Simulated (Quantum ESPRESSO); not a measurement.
TaRu under changes of volume

One of the cells (16.122 Å³/atom); the others are scaled copies at fixed shape and fractional positions:

```
Ta Ru
1.0
     1.65412   -2.34161    0.00000
     1.65412    2.34161    0.00000
     0.00000    0.00000    4.16242
Ta Ru
1 1
Direct
  0.50000 0.50000 0.50000
  0.00000 0.00000 0.00000
```

The cell comes from a database or a generator and needn't be the stable form of this composition.

| Property | Result |
| --- | --- |
| Program | Quantum ESPRESSO 7.5 |
| Functional | PBEsol |
| Potentials or basis | GBRV 1.5 PBEsol |
| Cutoff | 762 eV |
| Density cutoff | 6095 eV |
| k mesh | 10 × 10 × 7 |
| Occupations | fermi-dirac, width 0.05 eV |
| Spin | no spin polarisation |

| volume (Å³/atom) | energy over the lowest point (meV/atom) | pressure (GPa) |
| --- | --- | --- |
| 15.155 | 7.80 | 6.9 |
| 15.477 | 0.00 | 1.0 |
| 15.800 | 3.48 | -4.3 |
| 16.122 | 17.04 | -9.0 |
| 16.445 | 39.62 | -13.3 |
| 16.767 | ? | ? |
| 17.090 | 108.11 | -20.4 |

Task: What does the run at 16.767 Å³/atom give?

Result: Energy over the lowest point 70.27 meV/atom; pressure -17.0 GPa.

Worked out: A Birch-Murnaghan fit of order 3 (a polynomial in V^(-2/3)) to the other rows has its minimum at 15.53 Å³/atom with B0 = V·E''(V) = 264 GPa and B' = 4.4 at fixed shape and positions, which overstates the stiffness. It gives 70.21 meV/atom at 16.767 Å³/atom, against the run's 70.27, and -dE/dV = -17.1 GPa, against -17.0.

Energies are extrapolated to zero smearing.

Time and hardware: 7 timed runs behind this (PBEsol single point; inputs of 2 atoms) took 24 to 33 s of wall time each (median 25 s), on 2 MPI ranks of Arm Neoverse V2. Launch command: `OMP_NUM_THREADS=1 mpirun -n 2 pw.x -nk 2 -in pw.in > pw.out`. The hosts were shared with other jobs, which can slow a run.
